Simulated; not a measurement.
Zr3Al: a run of the program with trial settings.

```yaml
crystal:
  lattice:
    - [4.3917, 0.0, 0.0]
    - [0.0, 4.3917, 0.0]
    - [0.0, 0.0, 4.3917]
  atoms:
    - { symbol: Zr, position: [0.0, 0.5, 0.5] }
    - { symbol: Zr, position: [0.5, 0.0, 0.5] }
    - { symbol: Zr, position: [0.5, 0.5, 0.0] }
    - { symbol: Al, position: [0.0, 0.0, 0.0] }
basis:
  ecutwfc: 500
kpoints:
  mp_grid: { grid: [4, 4, 4] }
hamiltonian:
  xc: pbe
scf:
  occupations: { method: gaussian, width: 0.1 }
output:
  forces: true
  stress: true
  eigenvalues: true
```

Command:

```bash
dft run input.yaml --threads 1 --pin off --max-ram 1331MiB --backend cpu --events-out ev --progress --plain --runs-dir out
```

Output, shortened (HF is the Harris–Foulkes energy, dr2 the density residual in eV):

```text
Pseudopotential: Zr, paw, valence charge 12, recommended cutoff 420 eV (normal)
Pseudopotential: Al, paw, valence charge 3, recommended cutoff 420 eV (normal)
Crystal: 4 atoms, lattice volume = 84.703 Å³
Basis set: ecut = 500 eV, 2109 PW (Γ), exchange–correlation on 72×72×72 points (8 copies of the dense FFT grid, shifted against one another)
Bands: 24, of which v1, the nominal top of the filled ones, is band 20 counted from 1 (19 counted from 0)
Symmetry: 48 space group operations
Space group: Pm-3m (ITA 221), of the structure as read, at distance tolerance 4.4e-5 Å
k-points: 10 of 64
Initial density: superposition of atomic densities, corrected by the library's trained network
SCF iter   1: HF=-13090.199741 eV  Δρ=2.03e-3  dr2=2.06e-3
SCF iter   2: HF=-13090.199210 eV  Δρ=1.17e-3  dr2=7.15e-4
SCF iter   3: HF=-13090.199336 eV  Δρ=1.25e-4  dr2=1.05e-5
SCF iter   4: HF=-13090.199332 eV  Δρ=3.99e-5  dr2=7.09e-7
SCF iter   5: F=-13090.199332 eV  HF=-13090.199332 eV  Δρ=5.83e-6  dr2=2.27e-8
SCF iter   6: F=-13090.199332 eV  HF=-13090.199332 eV  Δρ=9.41e-7  dr2=6.91e-10
SCF 1 converged in 6 iterations: F = -13090.199332 eV  dr2 = 6.91e-10
SCF converged after 6 iterations
Free energy (F): -13090.199332 eV
E sigma→0 (E₀):  -13090.182506 eV
Entropy (-TS):   -0.033654 eV (-8.413 meV/atom)
Fermi energy:    12.762529 eV
--- Forces (eV/Å), atoms counted from 1 ---
  atom   1  Zr     0.00000000     0.00000000     0.00000000
  atom   2  Zr     0.00000000    -0.00000000     0.00000000
  atom   3  Zr     0.00000000    -0.00000000     0.00000000
  atom   4  Al    -0.00000000    -0.00000000     0.00000000
--- Stress (GPa, compression-positive) ---
       -0.752232      -0.000000       0.000000
        0.000000      -0.752232       0.000000
        0.000000       0.000000      -0.752232
  P = ⅓ Tr σ = -0.7522 GPa (-7.522 kbar)
```

Settings here are deliberately varied, not converged.

Of two timed runs behind this (PBE single point; inputs of 4 atoms), the shorter took 2 s of wall time and the longer 4.8 s, on one thread (processor not recorded). The program was a development build.
